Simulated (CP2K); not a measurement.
InCo3N:

```xyz
5
Lattice="3.8271 0.0000 0.0000 0.0000 3.8271 0.0000 0.0000 0.0000 3.8271" Properties=species:S:1:pos:R:3 pbc="T T T"
In    0.0000    0.0000    0.0000
Co    0.0000    1.9136    1.9136
Co    1.9136    0.0000    1.9136
Co    1.9136    1.9136    0.0000
N     1.9136    1.9136    1.9136
```

The cell comes from a database or a generator and needn't be the stable form of this composition.

Base run:

```yaml
Program: CP2K 2026.2
Functional: PBEsol
Potentials_or_basis: POTENTIAL_UZH In GTH-PBE-q13, Co GTH-PBE-q17, N GTH-PBE-q5; DZVP-MOLOPT-PBE-GTH basis
Density_cutoff: 17007 eV
k_mesh: 7 × 7 × 7
Occupations: fermi-dirac, width 0.05 eV
Spin: collinear spin, ferromagnetic start
Starting_moments: "[0.0, 2.0, 2.0, 2.0, 0.0] μB"
```

Its results: pressure -3.3 GPa; site moments In -0.16; Co +0.99; N +0.11 μB.

Q: After a change of settings the same cell gave: pressure 3.8 GPa; site moments In -0.21; Co +1.06; N +0.11 μB. Which change was it?
A. functional from PBEsol to OLYP
B. functional from PBEsol to WC
C. functional from PBEsol to vdW-DF-cx
D. functional from PBEsol to LDA

A: A.

OLYP binds less tightly than PBEsol, so the same cell stands under more pressure.

Caveats: the potentials were made for another functional, which shifts forces and pressure; the basis of atomic orbitals isn't converged, which shifts pressures, moduli and gaps.

Runs at the PBE level aren't shown here.

Wall time of the runs with 5 atoms in the input: LDA band structure, 4 min; vdW-DF-cx single point, 4.8 min; WC single point, 6.7 min; OLYP single point, 7.1 min; PBEsol band structure, 7.5 min. They ran on one thread of Arm Neoverse V1. Launch command of the longest: `OMP_NUM_THREADS=1 cp2k.psmp -i inco3n_bands.inp -o inco3n_bands.out`. This isn't a like-for-like benchmark. The hosts were shared with other jobs, which can slow a run.
